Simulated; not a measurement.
## TlBr: strain energy, fitted

TlBr, Fm-3m, a = 6.560 Å. This isn't the usual stable structure of the compound. The program: PBEsol, PAW, 420 eV, Γ-centred 6×6×4 mesh on 4 atoms, Gaussian smearing 0.02 eV; no spin polarisation. Series: equal strain along all axes, cell held, atoms fixed by symmetry; x is the strain in per cent. y is the free energy over the unstrained cell, V0 = 35.286 Å³/atom.

```tsv
x (%)	y (meV/atom)
-3.0	21.65
-2.0	?
-1.0	2.29
0.0	0.00
1.0	1.89
2.0	7.48
3.0	16.33
```

Task: Fit y = c2 x² + c3 x³ to the other rows, turn c2 into a modulus, and predict the missing energy.

Result: Least squares on the rows shown. y = 2.1061 x² − 0.099473 x³. In eV per unit strain² c2 is 21.06; the stiffness is B for this strain (E = 9/2 B V0 ε², shape held): 2 × 21.06 × 160.2 / (9 × 35.286) = 21 GPa. The unstrained cell keeps some stress along the strain, worth a slope of -0.11 meV/atom per %, which the form leaves out. At x = -2.0 the fit asked for gives 9.22 meV/atom. The run gave 9.30 meV/atom, so the fit is 0.08 meV/atom too low, within the rms miss on the fitted rows (0.10 meV/atom).

Spin–orbit coupling is left out, which can shift energies with elements as heavy as these.

Time and hardware: 14 of the runs behind this (inputs of 4 atoms) took 8.4 to 27 s of wall time each (median 17 s), on one thread (processor not recorded). The program was a development build.
